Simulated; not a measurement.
**LaGd3Cl4O4: what a change of hamiltonian.hubbard, scf.max_iter does**

Computed with a plane-wave PAW code (scalar-relativistic, PAW set soft_2): PBE, collinear spin, 420 eV cutoff, k-mesh 6×4×4. These are the settings of the reference run.

Cell:

```xyz
12
Lattice="3.9942 0.0000 0.0000 0.0000 3.9934 6.9205 0.0000 -3.9934 6.9205" Properties=species:S:1:pos:R:3 pbc="T T T"
Cl    0.0000    0.0000    0.9150
Cl    0.0000    0.0000    7.8558
Cl    1.9971   -1.9336    6.0197
Cl    1.9971    1.9336    6.0197
Gd    0.0000    0.0000    4.5759
Gd    1.9971   -1.9915    9.2217
Gd    1.9971    1.9915    9.2217
La    0.0000    0.0000   11.6321
O     1.9971    0.0000   10.3578
O     1.9971    0.0000    3.4361
O     0.0000   -1.9624    3.4352
O     0.0000    1.9624    3.4352
```

The reference run of this cell is solved again as a single point with these keys changed:

| key | reference run | changed run |
| --- | --- | --- |
| hamiltonian.hubbard | not typed | {sites: [{species: O, l: g, u_eff: 4.0}]} |
| scf.max_iter | not typed | 80 |

Does this change matter?

It is refused before the calculation starts. Message: Error: YAML parse error: error: line 25 column 12: hamiltonian.hubbard: unknown variant `g`, expected one of `s`, `p`, `d`, `f`
  --> <input>:25:12
   |
23 | hamiltonian:
24 |   xc: pbe
25 |   hubbard: { sites: [{ species: O, l: g, u_eff: 4.0 }] }
   |            ^ hamiltonian.hubbard: unknown variant `g`, expected one of `s`, `p`, `d`, `f`
26 | scf:
27 |   occupations: { method: gaussian, width:
